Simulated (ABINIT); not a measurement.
# HfS (P-6m2) in ABINIT: convergence with nband

Aim: find how far nband must go before the results for HfS settle, at r2SCAN. This setting moves, with any that are tied to it; all else stays.

All numbers are computed with ABINIT 10.8.3 (patched build); they aren't measurements. Logs are shortened: lines on timing, memory, paths and dates and some standing lists are left out, and cuts for length are marked. The log counts tension as positive stress, the text compression.

## Step 1: The crystal as given

Symmetry: P-6m2, No. 187, hexagonal system. Conventional cell: a = 3.385 Å, b = 3.385 Å, c = 3.429 Å, α = 90.00°, β = 90.00°, γ = 120.00°. Hf (site symmetry -6m2) is surrounded by 6 S at 2.60 Å. Around S (site symmetry -6m2) lie 6 Hf at 2.60 Å.

The cell comes from a database or a generator and needn't be the stable form of this composition.

## Step 2: With nband 10

run.abi reads:

```
pp_dirpath "./"
pseudos "Hf.GGA_PBE-JTH.xml, S.GGA_PBE-JTH.xml"

acell 3*1.0 Angstrom
rprim
     3.3851959966     0.0000000000     0.0000000000
    -1.6925979983     2.9316657298     0.0000000000
     0.0000000000     0.0000000000     3.4292359600
ntypat 2
znucl 72 16
natom 2
typat 1 2
xcart
     0.0000000000     0.0000000000     0.0000000000
     3.1985466562     1.8466817726     3.2401583906

ecut 653.073270 eV
pawecutdg 46.0

kptopt 1
ngkpt 9 9 8
nshiftk 1
shiftk 0.0 0.0 0.0

ixc -497498
usekden 1
pawxcdev 0

nband 10
occopt 6
tsmear 0.00367493

nstep 100
tolvrs 1.0e-7

iomode 3
prtwf 0
prtden 0
prteig 0
prtebands 0
enunit 1
```

Potentials or basis: JTH PAW PBE v2.0.

Launch:

```
> abinit run.abi > log 2>&1
```

Run time: 93 s. Hardware: 1 thread of Arm Neoverse V1, shared host; peak memory 0.14 GiB.

Results (log left out):

- Free energy: -476.0881 eV
- Pressure: 0.8 GPa
- Band gap on the k mesh: none (metal or under the smearing width)
- Valence electrons inside the program's atomic spheres: Hf 9.54; S 3.69

## Step 3: With nband 11

run.abi: that of step 2 with these lines changed.

```diff
@@ -28,3 +28,3 @@
 
-nband 10
+nband 11
 occopt 6
```

Potentials or basis: JTH PAW PBE v2.0.

Launch:

```
> abinit run.abi > log 2>&1
```

Run time: 84 s. Hardware: 1 thread of Arm Neoverse V1, shared host; peak memory 0.15 GiB.

The run converged. Its results:

```yaml
Free_energy: -476.0881 eV
Pressure: 0.8 GPa
Band_gap_on_the_k_mesh: none (metal or under the smearing width)
Valence_electrons_inside_the_program's_atomic_spheres: Hf 9.54; S 3.69
```

## Step 4: With nband 12

run.abi: that of step 3 with these lines changed.

```diff
@@ -28,3 +28,3 @@
 
-nband 11
+nband 12
 occopt 6
```

Launch:

```
> abinit run.abi > log 2>&1
```

Wall time 91 s (1 thread of Arm Neoverse V1, shared host); peak memory 0.15 GiB.

The run converged. Its results:

| Item | Value |
| --- | --- |
| Free energy | -476.0881 eV |
| Pressure | 0.8 GPa |
| Band gap on the k mesh | none (metal or under the smearing width) |
| Valence electrons inside the program's atomic spheres | Hf 9.54; S 3.69 |

## Step 5: With nband 13

run.abi: that of step 4 with these lines changed.

```diff
@@ -28,3 +28,3 @@
 
-nband 12
+nband 13
 occopt 6
```

Launch:

```
> abinit run.abi > log 2>&1
```

It took 97 s on 1 thread of Arm Neoverse V1, shared host; peak memory 0.15 GiB.

The run converged. Its results:

```yaml
Free_energy: -476.0881 eV
Pressure: 0.8 GPa
Band_gap_on_the_k_mesh: none (metal or under the smearing width)
Valence_electrons_inside_the_program's_atomic_spheres: Hf 9.54; S 3.69
```

## Step 6: With nband 14

run.abi: that of step 5 with these lines changed.

```diff
@@ -28,3 +28,3 @@
 
-nband 13
+nband 14
 occopt 6
```

Potentials or basis: JTH PAW PBE v2.0.

Launch:

```
> abinit run.abi > log 2>&1
```

Wall time 1.7 min (1 thread of Arm Neoverse V1, shared host); peak memory 0.15 GiB.

The run converged. Its results:

- Free energy: -476.0881 eV
- Pressure: 0.8 GPa
- Band gap on the k mesh: none (metal or under the smearing width)
- Valence electrons inside the program's atomic spheres: Hf 9.54; S 3.69

## Step 7: With nband 17

run.abi: that of step 6 with these lines changed.

```diff
@@ -28,3 +28,3 @@
 
-nband 14
+nband 17
 occopt 6
```

Launch:

```
> abinit run.abi > log 2>&1
```

Run time: 2 min. Hardware: 1 thread of Arm Neoverse V1, shared host; peak memory 0.15 GiB.

The run converged. Its results:

| Quantity | Value |
| --- | --- |
| Free energy | -476.0881 eV |
| Pressure | 0.8 GPa |
| Band gap on the k mesh | none (metal or under the smearing width) |
| Valence electrons inside the program's atomic spheres | Hf 9.54; S 3.69 |

## Step 8: With nband 23

run.abi: that of step 7 with these lines changed.

```diff
@@ -28,3 +28,3 @@
 
-nband 17
+nband 23
 occopt 6
```

Potentials or basis: JTH PAW PBE v2.0.

Launch:

```
> abinit run.abi > log 2>&1
```

run.abo:

```text
.Version 10.8.3 of ABINIT
 Symmetries : space group P-6 m 2 (#187); Bravais hP (primitive hexag.)
================================================================================
 Values of the parameters that define the memory need of the present run
     intxc =       0    ionmov =       0      iscf =      17    lmnmax =      18
     lnmax =       6     mgfft =      30  mpssoang =       3    mqgrid =    3001
     natom =       2  nloc_mem =       2    nspden =       1   nspinor =       1
    nsppol =       1      nsym =      12    n1xccc =       1    ntypat =       2
    occopt =       6   xclevel =       2
       mpw =        1317          nfft =       27000          nkpt =          60
 PAW method is used; the additional fine FFT grid is defined by:
   mgfftf=        40    nfftf =     64000
================================================================================
================================================================================

--------------------------------------------------------------------------------
------------- Echo of variables that govern the present computation ------------
--------------------------------------------------------------------------------
 -outvars: echo values of preprocessed input variables --------
            acell      1.8897261259E+00  1.8897261259E+00  1.8897261259E+00 Bohr
              amu      1.78490000E+02  3.20660000E+01
             ecut      2.40000000E+01 Hartree
           enunit           1
                       outvar_i_n : Printing only first  50 k-points.
              ixc     -497498
                       outvar_i_n : Printing only first  50 k-points.
         kptrlatt        9    0    0      0    9    0      0    0    8
          kptrlen      5.18425343E+01
            natom           2
            nband          23
            ngfft          30      30      30
          ngfftdg          40      40      40
             nkpt          60
            nstep         100
             nsym          12
           ntypat           2
                       prtocc : prtvol=0, do not print more k-points.
           occopt           6
        pawecutdg      4.60000000E+01 Hartree
         pawxcdev           0
           prtden           0
        prtebands           0
           prteig           0
          prtkden           1
            prtwf           0
            rprim      3.3851959966E+00  0.0000000000E+00  0.0000000000E+00
                      -1.6925979983E+00  2.9316657298E+00  0.0000000000E+00
                       0.0000000000E+00  0.0000000000E+00  3.4292359600E+00
          spgroup         187
           tolvrs      1.00000000E-07
           tsmear      3.67493000E-03 Hartree
            typat      1  2
          usekden           1
           useylm           1
                       outvars : Printing only first  50 k-points.
           xangst      0.0000000000E+00  0.0000000000E+00  0.0000000000E+00
                       1.6925979983E+00  9.7722190993E-01  1.7146179800E+00
            xcart      0.0000000000E+00  0.0000000000E+00  0.0000000000E+00
                       3.1985466580E+00  1.8466817740E+00  3.2401583928E+00
             xred      0.0000000000E+00  0.0000000000E+00  0.0000000000E+00
                       6.6666666667E-01  3.3333333333E-01  5.0000000000E-01
            znucl       72.00000   16.00000

[... 128 lines left out ...]
       0.666666666667      0.333333333333      0.500000000000
 rms dE/dt=  1.7588E-27; max dE/dt=  4.3082E-27; dE/dt below (all hartree)
    1       0.000000000000      0.000000000000      0.000000000000
    2       0.000000000000      0.000000000000      0.000000000000

 cartesian coordinates (angstrom) at end:
    1      0.00000000000000     0.00000000000000     0.00000000000000
    2      1.69259799830000     0.97722190993333     1.71461798000000

 cartesian forces (hartree/bohr) at end:
    1     -0.00000000000000    -0.00000000000000    -0.00000000000000
    2      0.00000000000000     0.00000000000000    -0.00000000000000
 frms,max,avg= 2.2448906E-28 3.3673359E-28   0.000E+00  0.000E+00  0.000E+00 h/b

 cartesian forces (eV/Angstrom) at end:
    1     -0.00000000000000    -0.00000000000000    -0.00000000000000
    2      0.00000000000000     0.00000000000000    -0.00000000000000
 frms,max,avg= 1.1543691E-26 1.7315537E-26   0.000E+00  0.000E+00  0.000E+00 e/A
 length scales=  1.889726125908  1.889726125908  1.889726125908 bohr
              =  1.000000000000  1.000000000000  1.000000000000 angstroms
 Fermi (or HOMO) energy (eV) =   4.27482   Average Vxc (eV)= -12.46859
 Eigenvalues (   eV  ) for nkpt=  60  k points:
 kpt#   1, nband= 23, wtk=  0.00154, kpt=  0.0000  0.0000  0.0000 (reduced coord)
 -60.40060  -28.45115  -28.18431  -28.18431  -12.98495   -0.14807   -0.14807    0.00163
   0.96738    6.09227    6.97277    6.97277    7.27684    7.27684   12.31317   12.71092
  12.71092   16.80969   16.80969   19.53435   23.19688   24.29082   29.72930
 prteigrs : prtvol=0 or 1, do not print more k-points.

--- !EnergyTerms
iteration_state     : {dtset: 1, }
comment             : Components of total free energy in Hartree
kinetic             :  9.99305134637290E+00
hartree             :  7.19523617897019E+00
xc                  : -1.20875263193363E+01
Ewald energy        : -5.04323222386024E+01
psp_core            :  7.52902449285151E+00
local_psp           : -3.84880110101390E+00
PAW spherical_terms :  2.41555575129260E+01
internal            : -1.74957801278320E+01
'-kT*entropy'       : -5.30573102907944E-06
total_energy        : -1.74957854335631E+01
total_energy_eV     : -4.76084575109493E+02
...

--- !EnergyTermsDC
iteration_state     : {dtset: 1, }
comment             : '"Double-counting" decomposition of free energy'
band_energy         : -1.17632996311247E+01
Ewald energy        : -5.04323222386024E+01
psp_core            :  7.52902449285151E+00
xc_dc               : -1.12503186801794E+01
PAW spherical_terms :  4.84210063647357E+01
internal            : -1.74959096923194E+01
'-kT*entropy'       : -5.30573102907944E-06
total_energy_dc     : -1.74959149980504E+01
total_energy_dc_eV  : -4.76088100738801E+02
...

--- !EnergyTermsWithPAWCore
iteration_state     : {dtset: 1, }
comment             : 'Components of total free energy, including PAW core contributions'
Total energy        : -1.54783939595553E+04
Total energy DC     : -1.54783940891198E+04
Total energy (eV)   : -4.21188556500918E+05
Total energy DC (eV): -4.21188560026547E+05
...

 Cartesian components of stress tensor (hartree/bohr^3)
  sigma(1 1)= -2.84718186E-05  sigma(3 2)=  0.00000000E+00
  sigma(2 2)= -2.84718176E-05  sigma(3 1)=  0.00000000E+00
  sigma(3 3)= -2.77747230E-05  sigma(2 1)=  0.00000000E+00

-Cartesian components of stress tensor (GPa)         [Pressure=  8.3083E-01 GPa]
- sigma(1 1)= -8.37669824E-01  sigma(3 2)=  0.00000000E+00
- sigma(2 2)= -8.37669794E-01  sigma(3 1)=  0.00000000E+00
- sigma(3 3)= -8.17160564E-01  sigma(2 1)=  0.00000000E+00

== END DATASET(S) ==============================================================
================================================================================

 -outvars: echo values of variables after computation  --------
            acell      1.8897261259E+00  1.8897261259E+00  1.8897261259E+00 Bohr
           etotal     -1.7495914998E+01
            fcart     -3.3673358697E-28 -1.9441322709E-28 -0.0000000000E+00
                       3.3673358697E-28  1.9441322709E-28 -0.0000000000E+00
            rprim      3.3851959966E+00  0.0000000000E+00  0.0000000000E+00
                      -1.6925979983E+00  2.9316657298E+00  0.0000000000E+00
                       0.0000000000E+00  0.0000000000E+00  3.4292359600E+00
           strten     -2.8471818605E-05 -2.8471817600E-05 -2.7774723048E-05
                       0.0000000000E+00  0.0000000000E+00  0.0000000000E+00
           xangst      0.0000000000E+00  0.0000000000E+00  0.0000000000E+00
                       1.6925979983E+00  9.7722190993E-01  1.7146179800E+00
             xred      0.0000000000E+00  0.0000000000E+00  0.0000000000E+00
                       6.6666666667E-01  3.3333333333E-01  5.0000000000E-01
 Calculation completed.
```

Wall time 2.7 min (1 thread of Arm Neoverse V1, shared host); peak memory 0.16 GiB.

What came out:

```
Free energy                                           : -476.0881 eV
Pressure                                              : 0.8 GPa
Band gap on the k mesh                                : none (metal or under the smearing width)
Valence electrons inside the program's atomic spheres : Hf 9.54; S 3.69
```

## Step 9: Result

```tsv
nband	energy less the tightest run (meV/atom)	SCF cycles	CPU time (s)	peak memory (GiB)
10	0.00	11	92	0.14
11	0.00	9	84	0.15
12	0.00	9	91	0.15
13	0.00	9	97	0.15
14	0.00	9	100	0.15
17	0.00	9	120	0.15
23	0.00	9	160	0.16
```

Against the tightest run, the energy stays within 1 meV/atom from 10 on. The tightest run that finished is the yardstick and may itself not be fully converged.

Caveats: totals of a meta-GGA on PAW files have another zero than those of a GGA; the PAW data sets were made with another functional, which shifts forces and pressure a little.
